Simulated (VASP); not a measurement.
Here is a VASP 6.6.1 calculation.

The input INCAR:

```
SYSTEM = AlInAsP
PREC = Accurate
ENCUT = 520
EDIFF = 1E-7
ISMEAR = 0
SIGMA = 0.02
LREAL = .FALSE.
LASPH = .TRUE.
NELM = 100
ALGO = Fast
ISIF = 2
LWAVE = .FALSE.
LCHARG = .FALSE.
GGA = PS
NBANDS = 51
```

File KPOINTS:

```
regular mesh
0
G
  9 9 2
  0 0 0
```

File POSCAR:

```
AlInAsP
1.0
    4.1565024139      0.0000000000     -0.0000051606
   -2.0782512070      3.5996366813      0.0000051606
   12.4696529200     -7.1993574700     19.8121143356
P In As Al
3 3 3 3
Direct
    0.9570963884      0.0429036116      0.0214502316
    0.9480213275      0.0519786725      0.1926531837
    0.9387268389      0.0612731611      0.3639657422
    0.2046470355     -0.2046470355      0.0643416059
    0.1955970888     -0.1955970888      0.2355321573
    0.1861578692     -0.1861578692      0.4069170911
    0.9194260920      0.0805739080      0.5402826908
    0.9291430190      0.0708569810      0.7020917693
    0.9375595203      0.0624404797      0.8645515400
    0.1778925747     -0.1778925747      0.5777162650
    0.1861876153     -0.1861876153      0.7402362760
    0.1952180446     -0.1952180446      0.9023890638
```

Potentials or basis: VASP PAW PBE potentials, release 64 (P, In_d, As, Al).

The run is started by

```bash
$ cat potpaw_PBE.64/P/POTCAR potpaw_PBE.64/In_d/POTCAR potpaw_PBE.64/As/POTCAR potpaw_PBE.64/Al/POTCAR > POTCAR
$ mpirun -np 1 vasp_std > vasp.out
```

(1) Predict the band gap on the k mesh.

(2) What does it give for the pressure?

(3) What does it give for the largest force?

Results:

(1) 0.90 eV, direct.

(2) -1.5 GPa.

(3) 0.024 eV/Å.

Caveat: the PAW data sets were made with another functional, which shifts forces and pressure a little; spin-orbit coupling is left out, which moves the levels of the heavy elements.

Time and hardware: the PBEsol single point behind this (12 atoms in its input) took 23 min of wall time on one MPI rank of Intel Xeon Platinum 8488C (Sapphire Rapids). The host was shared, so the time is rough.
